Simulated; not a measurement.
# Al5C3N: field gradients as cell or settings change, part 2 of 3

More tests of how the quadrupolar parameters of Al5C3N respond to changes of cell, atoms or settings. The cell is a COD entry. Its positions were relaxed in an earlier run. Planned: a check of shift with n_extra_bands; a check of ecutwfc with grid with shift; a check of preconditioner with method with width; equal xy, yz and zx shear strains of -1 %, ions relaxed.

DFT, PBE, plane-wave PAW, default files, scalar-relativistic, as far as a step names no other. Earlier steps stand in the parts before.

**4. A check on settings: scf.mixing.preconditioner = none, scf.occupations.method = methfessel_paxton, scf.occupations.width = 0.025**

File input.yaml:

```yaml
crystal:
  lattice:
    - [3.281, 0.0, 0.0]
    - [-1.6405, 2.8414293498, 0.0]
    - [0.0, 0.0, 21.67]
  atoms:
    - { symbol: Al, position: [0.0, 0.0, 0.1590689409] }
    - { symbol: Al, position: [0.0, 0.0, 0.6590689409] }
    - { symbol: Al, position: [0.3333333333, 0.6666666667, 0.2625650258] }
    - { symbol: Al, position: [0.6666666667, 0.3333333333, 0.7625650258] }
    - { symbol: Al, position: [0.3333333333, 0.6666666667, 0.044610183] }
    - { symbol: Al, position: [0.6666666667, 0.3333333333, 0.544610183] }
    - { symbol: Al, position: [0.0, 0.0, 0.3475842054] }
    - { symbol: Al, position: [0.0, 0.0, 0.8475842054] }
    - { symbol: Al, position: [0.3333333333, 0.6666666667, 0.4528345362] }
    - { symbol: Al, position: [0.6666666667, 0.3333333333, 0.9528345362] }
    - { symbol: C, position: [0.0, 0.0, 0.0019893314] }
    - { symbol: C, position: [0.0, 0.0, 0.5019893314] }
    - { symbol: C, position: [0.0, 0.0, 0.2488912845] }
    - { symbol: C, position: [0.0, 0.0, 0.7488912845] }
    - { symbol: C, position: [0.3333333333, 0.6666666667, 0.365730078] }
    - { symbol: C, position: [0.6666666667, 0.3333333333, 0.865730078] }
    - { symbol: "N", position: [0.3333333333, 0.6666666667, 0.1297264148] }
    - { symbol: "N", position: [0.6666666667, 0.3333333333, 0.6297264148] }
kpoints:
  mp_grid: { grid: [10, 10, 2] }
scf:
  occupations: { method: methfessel_paxton, width: 0.025 }
  mixing: { preconditioner: none }
hamiltonian:
  xc: pbe
  pseudopotentials: { kind: paw }
output:
  forces: true
  stress: true
  populations: true
  efg:
    quadrupole_moments_barn: { Al: 0.1466, "N": 0.02044 }
    contact_densities: true
```

Command:

```
$ dft run input.yaml --threads 1 --pin off --max-ram 3072MiB --backend cpu --events-out ev --progress --plain --runs-dir out
```

Standard output:

```text
Warning: RAYON_NUM_THREADS=1 ignored (pool sized by the plan → 1); use --threads N
Engine: dft, x86_64-unknown-linux-gnu
Pseudopotentials: kind: paw
Pseudopotential: Al, paw, valence charge 3, recommended cutoff 420 eV (normal), Al.paw
Pseudopotential: C, paw, valence charge 4, recommended cutoff 420 eV (normal), C.paw
Pseudopotential: N, paw, valence charge 5, recommended cutoff 420 eV (normal), N.paw
Functional definition: PBE
  parameter kappa = 0.804
  parameter beta = 0.06672455060314922
  exchange = pbe_x(kappa = kappa, mu = beta*pi^2/3)
  correlation = pbe_c(beta = beta)
Crystal: 18 atoms, lattice volume = 202.024 Å³
Basis set: ecut = 420 eV, 4033 PW (Γ), exchange–correlation on 48×48×300 points (8 copies of the dense FFT grid, shifted against one another)
Bands: 50, of which v1, the nominal top of the filled ones, is band 32 counted from 1 (31 counted from 0)
Symmetry: 12 space group operations
Space group: P63mc (ITA 186), of the structure as read, at distance tolerance 5.9e-5 Å
k-points: 28 of 200
Non-local potential: Al, projectors of the file, l = 0: 2, l = 1: 2, l = 2: 1
Non-local potential: C, projectors of the file, l = 0: 2, l = 1: 2, l = 2: 1
Non-local potential: N, projectors of the file, l = 0: 2, l = 1: 2, l = 2: 1
PAW form: soft (Blöchl's): semilocal exchange-correlation on the pseudo side does not see the compensation charge
PAW one-centre angular grid: Al, 110 points (default); XC on 64 Gauss nodes
PAW one-centre angular grid: C, 110 points (default); XC on 64 Gauss nodes
PAW one-centre angular grid: N, 110 points (default); XC on 64 Gauss nodes
Initial density: superposition of atomic densities (neutral atoms: chi_scale 0, normalization atom), corrected by the library's trained network
Initial wavefunctions: pseudopotential atomic-orbital guess
Functional: x = pbe(κ = 0.804, μ = 0.2195149727645171), c = pbe(β = 0.06672455060314922)
SCF iter   1: F=—  HF=-7654.517657 eV  |F-HF|=—  |Δ(HF+E_count)|=         —  Δρ=2.37e-3  dr2=1.79e-2  ethr=1.77e-3  ⟨swp⟩=6.2  Hψ=6749  notcnv=0  defer=128
SCF iter   2: F=—  HF=-7654.518214 eV  |F-HF|=—  |Δ(HF+E_count)|=   5.56e-4  S|Δr|=    0.00e0  Δρ=1.59e-3  dr2=2.16e-2  ethr=2.80e-5  ⟨swp⟩=3.3  Hψ=2516  notcnv=0  defer=354
SCF iter   3: F=—  HF=-7654.515783 eV  |F-HF|=—  |Δ(HF+E_count)|=   2.43e-3  S|Δr|=    0.00e0  Δρ=9.60e-4  dr2=6.05e-3  ethr=2.80e-5  ⟨swp⟩=2.8  Hψ=1775  notcnv=0  defer=354
SCF iter   4: F=—  HF=-7654.515173 eV  |F-HF|=—  |Δ(HF+E_count)|=   6.10e-4  S|Δr|=    0.00e0  Δρ=4.42e-4  dr2=5.35e-4  ethr=9.46e-6  ⟨swp⟩=2.0  Hψ=1313  notcnv=0  defer=354
SCF iter   5: F=—  HF=-7654.515175 eV  |F-HF|=—  |Δ(HF+E_count)|=   2.09e-6  S|Δr|=    0.00e0  Δρ=1.43e-4  dr2=3.37e-5  ethr=8.35e-7  ⟨swp⟩=2.1  Hψ=1626  notcnv=0  defer=354
SCF iter   6: F=—  HF=-7654.515079 eV  |F-HF|=—  |Δ(HF+E_count)|=   9.58e-5  S|Δr|=    0.00e0  Δρ=5.02e-5  dr2=1.94e-5  ethr=5.27e-8  ⟨swp⟩=2.0  Hψ=1957  notcnv=0  defer=354
SCF iter   7: F=—  HF=-7654.515077 eV  |F-HF|=—  |Δ(HF+E_count)|=   2.22e-6  S|Δr|=    0.00e0  Δρ=1.87e-5  dr2=8.80e-7  ethr=3.03e-8  ⟨swp⟩=2.0  Hψ=1521  notcnv=0  defer=354
SCF iter   8: F=—  HF=-7654.515077 eV  |F-HF|=—  |Δ(HF+E_count)|=   5.24e-8  S|Δr|=    0.00e0  Δρ=8.53e-6  dr2=1.05e-7  ethr=1.37e-9  ⟨swp⟩=2.0  Hψ=1569  notcnv=0  defer=354
SCF iter   9: F=-7654.515077 eV  HF=-7654.515077 eV  |F-HF|=3.86e-9  |Δ(HF+E_count)|=   4.18e-8  S|Δr|=    0.00e0  Δρ=2.87e-6  dr2=1.59e-8  ethr=1.56e-10  ⟨swp⟩=12.7  Hψ=7106  notcnv=0
SCF 1 converged in 9 iterations: F = -7654.515077 eV  dr2 = 1.59e-8
SCF converged after 9 iterations
Stability not checked: this state was not tested for a lower state beside it, because cold or Methfessel-Paxton smearing, or corrected tetrahedra, fill the levels in a way that the test cannot read (fill_not_monotonic; see scf.lower_state_search)
Free energy (F): -7654.515077 eV
Harris-Foulkes:  -7654.515077 eV  (|F-HF|=3.86e-9)
Internal energy: -7654.515077 eV  (E = F + TS)
E sigma→0 (E₀):  -7654.515077 eV
Fermi energy:    9.001136 eV
Step filling:    the computed levels leave a gap of 0.8035 eV = 32.1 smearing widths at the electron count; against every level under it full and every level over it empty, smearing changes F+E_penalty+E_count by +1.33e-113 meV and its σ→0 estimate by -1.71e-111 meV
--- Per-component energies (eV) ---
  E_band       = 171.839243
  E_kinetic    = 1062.946330
  E_local      = -1123.507432  (includes V_loc(G=0)·N_el)
  E_nonlocal   = 352.271554
  E_hartree    = 407.681095
  E_xc         = -821.219611
  E_vxc        = -819.783404  (∫ρ·V_xc dr)
  E_paw        = -5524.891277  (= ΣΔE_a)
  E_vpaw       = -115.448666  (= ΣTr[D̂ρ^β])
  E_aug_tail   = 0.000217  (compensation charges beyond the density's cutoff)
  E_ewald      = -2007.795953
  E_smearing   = 0.000000  (= −TS)
  E_closure    = -0.000000  (closes the sum)
  Σ components = -7654.515077   (vs F -7654.515077, Δ=0.00e0)
--- Forces (eV/Å), atoms counted from 1 ---
  atom   1  Al     0.00000000    -0.00000000     0.00350316
  atom   2  Al    -0.00000000     0.00000000     0.00350316
  atom   3  Al    -0.00000000     0.00000000     0.00494197
  atom   4  Al     0.00000000    -0.00000000     0.00494197
  atom   5  Al    -0.00000000     0.00000000    -0.00898291
  atom   6  Al     0.00000000    -0.00000000    -0.00898291
  atom   7  Al     0.00000000    -0.00000000    -0.00175543
  atom   8  Al    -0.00000000     0.00000000    -0.00175543
  atom   9  Al    -0.00000000     0.00000000     0.00916748
  atom  10  Al     0.00000000    -0.00000000     0.00916748
  atom  11  C      0.00000000    -0.00000000     0.00079986
  atom  12  C      0.00000000     0.00000000     0.00079986
  atom  13  C     -0.00000000     0.00000000    -0.00149236
  atom  14  C      0.00000000    -0.00000000    -0.00149236
  atom  15  C      0.00000000    -0.00000000     0.00053405
  atom  16  C      0.00000000     0.00000000     0.00053405
  atom  17  N      0.00000000    -0.00000000    -0.00671905
  atom  18  N     -0.00000000     0.00000000    -0.00671905
  max |Σ_I F_I| component: 6.48e-6 eV/Å
--- Stress (GPa, compression-positive) ---
        4.349071       0.000000      -0.000000
        0.000000       4.349071      -0.000000
       -0.000000      -0.000000       3.923417
  P = ⅓ Tr σ = 4.2072 GPa (42.072 kbar)
--- PAW observables at the nuclei: V_zz in 10²¹ V/m², potentials from the cell's mean, atoms counted from 1 ---
  atom   1  Al V_zz =    -2.174885   η = 0.0000   by run symmetry: allowed   C_q = -7.7095 MHz
            electrostatic potential = -1230.229474 V   contact ρ = 10081.723931 e/Å³
  atom   2  Al V_zz =    -2.174885   η = 0.0000   by run symmetry: allowed   C_q = -7.7095 MHz
            electrostatic potential = -1230.229474 V   contact ρ = 10081.723931 e/Å³
  atom   3  Al V_zz =    +6.425963   η = 0.0000   by run symmetry: allowed   C_q = +22.7786 MHz
            electrostatic potential = -1232.407290 V   contact ρ = 10083.256220 e/Å³
  atom   4  Al V_zz =    +6.425963   η = 0.0000   by run symmetry: allowed   C_q = +22.7786 MHz
            electrostatic potential = -1232.407290 V   contact ρ = 10083.256220 e/Å³
  atom   5  Al V_zz =    -3.329960   η = 0.0000   by run symmetry: allowed   C_q = -11.8039 MHz
            electrostatic potential = -1229.744393 V   contact ρ = 10082.174961 e/Å³
  atom   6  Al V_zz =    -3.329960   η = 0.0000   by run symmetry: allowed   C_q = -11.8039 MHz
            electrostatic potential = -1229.744393 V   contact ρ = 10082.174961 e/Å³
  atom   7  Al V_zz =    +4.191494   η = 0.0000   by run symmetry: allowed   C_q = +14.8579 MHz
            electrostatic potential = -1232.310926 V   contact ρ = 10082.724984 e/Å³
  atom   8  Al V_zz =    +4.191494   η = 0.0000   by run symmetry: allowed   C_q = +14.8579 MHz
            electrostatic potential = -1232.310926 V   contact ρ = 10082.724984 e/Å³
  atom   9  Al V_zz =    -4.654998   η = 0.0000   by run symmetry: allowed   C_q = -16.5009 MHz
            electrostatic potential = -1229.911120 V   contact ρ = 10083.029217 e/Å³
  atom  10  Al V_zz =    -4.654998   η = 0.0000   by run symmetry: allowed   C_q = -16.5009 MHz
            electrostatic potential = -1229.911120 V   contact ρ = 10083.029217 e/Å³
  atom  11  C  V_zz =    -0.425445   η = 0.0000   by run symmetry: allowed
            electrostatic potential = -416.073969 V   contact ρ = 867.436583 e/Å³
  atom  12  C  V_zz =    -0.425445   η = 0.0000   by run symmetry: allowed
            electrostatic potential = -416.073969 V   contact ρ = 867.436583 e/Å³
  atom  13  C  V_zz =    +1.263310   η = 0.0000   by run symmetry: allowed
            electrostatic potential = -418.830027 V   contact ρ = 867.094539 e/Å³
  atom  14  C  V_zz =    +1.263310   η = 0.0000   by run symmetry: allowed
            electrostatic potential = -418.830027 V   contact ρ = 867.094539 e/Å³
  atom  15  C  V_zz =    +1.457807   η = 0.0000   by run symmetry: allowed
            electrostatic potential = -418.570694 V   contact ρ = 867.361194 e/Å³
  atom  16  C  V_zz =    +1.457807   η = 0.0000   by run symmetry: allowed
            electrostatic potential = -418.570694 V   contact ρ = 867.361194 e/Å³
  atom  17  N  V_zz =    -0.882752   η = 0.0000   by run symmetry: allowed   C_q = -0.4363 MHz
            electrostatic potential = -515.729462 V   contact ρ = 1413.581451 e/Å³
  atom  18  N  V_zz =    -0.882752   η = 0.0000   by run symmetry: allowed   C_q = -0.4363 MHz
            electrostatic potential = -515.729462 V   contact ρ = 1413.581451 e/Å³
--- Band table (eV; the first three rows and the last of 28) ---
  k-point 0: bands = ["-7.4104", "-7.4079", "-5.4609", "-5.4064", "-4.4859", "-4.3524", "-2.7753", "-2.6126", "0.9552", "1.8882", "1.9665", "3.9049", "3.9884", "5.7960", "5.8447", "5.8447", "5.8450", "5.8450", "6.6988", "6.8717", "6.8717", "6.8736", "6.8736", "7.6703", "7.9233", "7.9233", "7.9286", "7.9286", "8.5953", "8.5953", "8.5995", "8.5995", "10.5992", "11.0801", "11.7941", "11.8207", "13.3021", "13.6477", "14.0279", "14.0279", "14.0389", "14.0389", "14.4506", "14.5537", "15.3217", "15.6235", "15.7163", "15.8852", "16.4865", "16.4865"]
  k-point 1: bands = ["-7.4092", "-7.4092", "-5.4349", "-5.4349", "-4.4197", "-4.4197", "-2.6933", "-2.6933", "1.2265", "1.2265", "2.8747", "2.8747", "5.0434", "5.0434", "5.8449", "5.8449", "5.8449", "5.8449", "6.8727", "6.8727", "6.8727", "6.8727", "7.2807", "7.2807", "7.9260", "7.9260", "7.9260", "7.9260", "8.5975", "8.5975", "8.5975", "8.5975", "10.8381", "10.8381", "11.8116", "11.8116", "13.4766", "13.4766", "14.0334", "14.0334", "14.0334", "14.0334", "14.4989", "14.4989", "15.4765", "15.4765", "15.7934", "15.7934", "16.5484", "16.5484"]
  k-point 2: bands = ["-7.3162", "-7.3140", "-5.3170", "-5.2654", "-4.3461", "-4.2190", "-2.6571", "-2.5042", "1.1040", "1.9999", "2.0742", "3.8819", "4.0106", "5.2405", "5.4468", "5.7364", "5.7372", "5.7936", "6.0442", "6.1092", "6.6756", "6.6798", "6.7018", "7.2360", "7.5253", "7.7282", "7.7422", "7.7518", "8.0494", "8.1270", "8.5354", "8.5422", "11.0689", "11.3899", "12.2636", "12.3058", "13.2807", "13.3575", "13.6669", "14.0517", "14.4849", "14.5021", "14.5649", "14.7291", "15.0148", "15.2990", "15.4922", "15.8227", "15.9695", "16.1336"]
  k-point 27: bands = ["-6.0828", "-6.0828", "-2.5943", "-2.5943", "-1.7432", "-1.7432", "-1.3760", "-1.3760", "1.2985", "1.2985", "1.9868", "1.9868", "2.3336", "2.3336", "3.0738", "3.0738", "3.2033", "3.2033", "3.6603", "3.6603", "4.1530", "4.1530", "4.4926", "4.4926", "5.4531", "5.4531", "5.7221", "5.7221", "6.5562", "6.5562", "6.9082", "6.9082", "10.7108", "10.7108", "11.2863", "11.2863", "12.9363", "12.9363", "13.1541", "13.1541", "14.1216", "14.1216", "14.7799", "14.7799", "14.9368", "14.9368", "15.3145", "15.3145", "15.9149", "15.9149"]
--- Löwdin populations: 18 sites ---
  site symbol       q [e]
     0     Al      1.9564
     1     Al      1.9564
     2     Al      2.0202
     3     Al      2.0202
     4     Al      2.0771
     5     Al      2.0771
     6     Al      2.0400
     7     Al      2.0400
     8     Al      2.1067
     9     Al      2.1067
    10      C      5.0936
    11      C      5.0936
    12      C      5.2352
    13      C      5.2352
    14      C      5.2060
    15      C      5.2060
    16      N      5.9804
    17      N      5.9804
  spilling = 0.008887 (of n_electrons = 64.000000)
```

It took 24 s on 1 thread of Intel Xeon Platinum 8488C (Sapphire Rapids), shared host; peak memory 0.58 GiB.

State: gap on the mesh 0.80 eV, largest force 0.009 eV/Å, pressure 4.2 GPa.

Against step 1 (V_zz in 10²¹ V/m²):

```
site   atoms  V_zz, PBE relaxed  V_zz, new settings  η, PBE relaxed  η, new settings
 Al1    1, 2              -2.17               -2.17            0.00             0.00
 Al3    3, 4               6.43                6.43            0.00             0.00
 Al5    5, 6              -3.33               -3.33            0.00             0.00
 Al7    7, 8               4.19                4.19            0.00             0.00
 Al9   9, 10              -4.66               -4.65            0.00             0.00
 C11  11, 12              -0.43               -0.43            0.00             0.00
 C13  13, 14               1.26                1.26            0.00             0.00
 C15  15, 16               1.46                1.46            0.00             0.00
   N  17, 18              -0.88               -0.88            0.00             0.00
```

The sizes of the gradients above 0.15 moved by less than 0.1 % at any site. The free energy stayed within 0.1 meV/atom.

(Continued in part 3 of 3.)
